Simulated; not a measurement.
Runs of the program on TiW. Symmetry: Cmmm, No. 65, orthorhombic system. Conventional cell: a = 3.187 Å, b = 4.509 Å, c = 4.468 Å, α = 90.00°, β = 90.00°, γ = 90.00°. W (site symmetry mmm) has 4 Ti at 2.74 Å and 4 W at 2.76 Å as nearest neighbours. Around Ti (site symmetry mmm) lie 4 W at 2.74 Å and 4 Ti at 2.76 Å. The cell comes from a database or a generator and needn't be the stable form of this composition.

| task | level | k mesh | cutoff (eV) | points for each segment of the path | mesh quality | gap on the mesh (eV) | pressure (GPa) | V0 of scaled cells (Å³/atom) | B0 (GPa) |
| --- | --- | --- | --- | --- | --- | --- | --- | --- | --- |
| equation of state | LDA | 10 × 10 × 6 | 420 | - | not flagged | - | - | 15.23 | 220 |
| projected density of states | r2SCAN | 6 × 6 × 4 | 500 | - | coarse | none | 0.1 | - | - |
| equation of state | PBEsol | 10 × 10 × 6 | 420 | - | not flagged | - | - | 15.64 | 209 |
| equation of state | HSE06 | 6 × 6 × 4 | 420 | - | coarse | - | - | 16.00 | (a) |
| band structure | PBEsol | 10 × 10 × 6 | 420 | 14 | not flagged | none | (b) | - | - |

Alike in all rows: potentials or basis built-in PAW; no spin polarisation; cell as given; smearing fermi-dirac 0.05 eV.

Task: Estimate the missing entries.

Result: (a) 217; (b) -5.2.

Caveats: some runs use coarse meshes; the PAW data sets come from PBE, with cores solved anew for the run's functional, which leaves a small shift of forces and pressure; the cell was scaled at fixed shape and fractional positions, which overstates the stiffness of a crystal with free parameters, most of all of layers and chains (some runs).

A k mesh can miss the band edges, and the runs leave out spin-orbit coupling on W.

A gap of «none» marks a metal or a gap under the smearing width.

Not every run made on this cell is shown here.

Run times: 5 timed runs behind this (inputs of 2 atoms) took 8.2 s to 3.2 min of wall time each (median 17 s), on 1 to 2 threads of various AMD EPYC, Arm Neoverse and Intel Xeon processors. Of these: PBEsol band structure, 10 s on 2 threads; LDA equation of state, 17 s on 2 threads; PBEsol equation of state, 27 s on one thread; HSE06 equation of state, 3.2 min on 2 threads. Each time covers all that its run computed. The hosts were shared, so the times are rough. The program was a development build.
